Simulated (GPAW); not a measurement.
BiO:

```
Bi O
1.0
     1.99990    1.15464    3.12233
    -1.99990    1.15464    3.12233
     0.00000   -2.30928    3.12233
Bi O
1 1
Direct
  0.00727 0.00727 0.00727
  0.26773 0.26773 0.26773
```

The cell comes from a database or a generator and needn't be the stable form of this composition.

* Program: GPAW 26.7.0
* Task: relaxation of cell and atoms
* Functional: PBEsol
* Dispersion: D3(BJ)
* Potentials or basis: PAW data sets generated in the run's folder for this functional
* Cutoff: 800 eV
* Basis: pw
* k mesh: 6 × 6 × 6
* Occupations: fermi-dirac, width 0.05 eV
* Spin: no spin polarisation

At the start: pressure -5.0 GPa; volume 21.63 Å³/atom.

Q: How do energy, volume and symmetry change on relaxing?

A: Over 6 steps the energy falls by 21.2 meV/atom and the volume is 20.34 Å³/atom (-6.0 %); space group R3m (No. 160, to 0.05 Å).

Step by step:
| step | energy change (eV) | largest force (eV/Å) | pressure (GPa) | volume (Å³) |
| --- | --- | --- | --- | --- |
| 1 | 0.0000 | 0.0677 | -5.00 | 43.26 |
| 2 | -0.0173 | 0.0595 | -3.95 | 42.64 |
| 3 | -0.0420 | 0.0191 | 0.38 | 40.51 |
| 4 | -0.0423 | 0.0206 | -0.01 | 40.68 |
| 5 | -0.0423 | 0.0184 | -0.01 | 40.68 |
| 6 | -0.0424 | 0.0041 | 0.00 | 40.68 |

Final structure:
```
Bi O
1.0
     1.96154    1.13249    3.05177
    -1.96154    1.13249    3.05177
     0.00000   -2.26499    3.05177
Bi O
1 1
Direct
  0.00812 0.00812 0.00812
  0.26688 0.26688 0.26688
```

Caveat: the real-space grid changes only in steps as the cell moves; an odd number of electrons without spin polarisation forces a metal; a magnetic or distorted state may lie lower; pairwise dispersion overbinds metals, which lowers pressure and volume.

Timing: the PBEsol+D3(BJ) cell relaxation behind this (2 atoms in its input) took 1.8 min on one thread of Arm Neoverse V2. The host was shared, so the time is rough.
